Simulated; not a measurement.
## HfRh3 (Pm-3m) under several functionals

Plane-wave DFT with scalar-relativistic PAW potentials. The same structure was relaxed (cell and atoms, symmetry kept) in separate runs at each level. No spin polarisation.

Problem. How do the levels LDA, PBE, r2SCAN compare?

Solution.
```csv
level,cutoff (eV),k mesh,V (Å³/atom),a (Å),B0 (GPa)
LDA,420,12×12×12,14.422,3.864,–
r2SCAN,500,12×12×12,15.010,3.916,–
PBE,420,12×12×12,15.363,3.946,219
```

The usual order of volumes, LDA < PBE, holds here (14.422, 15.363 Å³/atom). As a rule LDA overbinds; PBE's gradient term for exchange weakens bonds. r2SCAN lies 2.3 % under PBE in volume.

Spin–orbit coupling is left out, which can shift energies with elements as heavy as these.

Timing: 10 of the runs behind this took 22 s to 2.8 min of wall time each (median 25 s), on one thread of Intel Xeon Platinum 8259CL (Skylake/Cascade Lake) or Intel Xeon at 2.5 GHz (Skylake/Cascade Lake). Shared hosts; development build.
